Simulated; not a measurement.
The system is SrFeO3.

```
Sr Fe O
1.0
     3.82881    0.00000    0.00000
     0.00000    3.82881    0.00000
     0.00000    0.00000    3.82881
Sr Fe O
1 1 3
Direct
  0.00000 0.00000 0.00000
  0.50000 0.50000 0.50000
  0.50000 0.50000 0.00000
  0.50000 0.00000 0.50000
  0.00000 0.50000 0.50000
```

The cell is a database's computed one.

Base run:

```yaml
Program: an electronic-structure code
Functional: PBEsol
Potentials_or_basis: built-in PAW
Cutoff: "420 eV (not typed: the program's choice for these potentials)"
k_mesh: 7 × 7 × 7
Occupations: fermi-dirac, width 0.05 eV
Spin: no spin polarisation
```

Its results: band gap on the k mesh none (metal or under the smearing width); pressure -11.4 GPa.

Question: The run is repeated on the same cell with these changes: spin from no spin polarisation to collinear spin, random start. What comes out?

Answer: Band gap on the k mesh none (metal or under the smearing width); pressure -6.2 GPa; net moment 3.33 μB per cell; site moments Sr +0.01; Fe +2.56; O +0.15 μB.

Caveats: semilocal functionals often make such compounds metallic where correlation or magnetic order opens a gap, which also shifts bond lengths; the PAW data sets come from PBE, with cores solved anew for the run's functional, which leaves a small shift of forces and pressure; a cell with one magnetic atom can't hold antiferromagnetic order, which such compounds often take (some runs).

Time and hardware: of two timed runs behind this (PBEsol single point; inputs of 5 atoms), the shorter took 2.6 s of wall time and the longer 7.4 s, on 2 threads of AMD EPYC 7571. Launch command: `dft run input.yaml --threads 2 --pin off --max-ram 5632MiB --backend cpu --events-out ev --progress --plain --runs-dir out`. The hosts were shared with other jobs. The program was a development build.
